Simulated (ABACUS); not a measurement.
## RbCl: equation of state with LDA

The system is RbCl.

```
Rb Cl
1.0
     0.00000    3.27400    3.27400
     3.27400    0.00000    3.27400
     3.27400    3.27400    0.00000
Rb Cl
1 1
Direct
  0.00000 0.00000 0.00000
  0.50000 0.50000 0.50000
```

```json
{
  "Program": "ABACUS 3.10.1",
  "Task": "equation of state",
  "Functional": "LDA",
  "Potentials or basis": "PseudoDojo NC SR 0.4.1 LDA standard",
  "Cutoff": "776 eV",
  "Density cutoff": "3102 eV",
  "Basis": "plane waves",
  "k mesh": "6 × 6 × 6",
  "Occupations": "fermi-dirac, width 0.05 eV",
  "Spin": "no spin polarisation"
}
```

```
Equilibrium volume : 32.39 Å³/atom (rough: see the caveat)
Bulk modulus       : 21 GPa (rough)
```

Energy against volume, from the lowest point:
| volume (Å³/atom) | energy (meV/atom) |
| --- | --- |
| 32.989 | 0.00 |
| 34.392 | 6.55 |
| 35.796 | 18.77 |
| 37.200 | 35.45 |

All runs of the series together: 12 s on 4 threads of Intel(R) Xeon(R) 6975P-C (Granite Rapids), on a shared host.

Caveat: the minimum lies near or beyond the end of the volumes run.
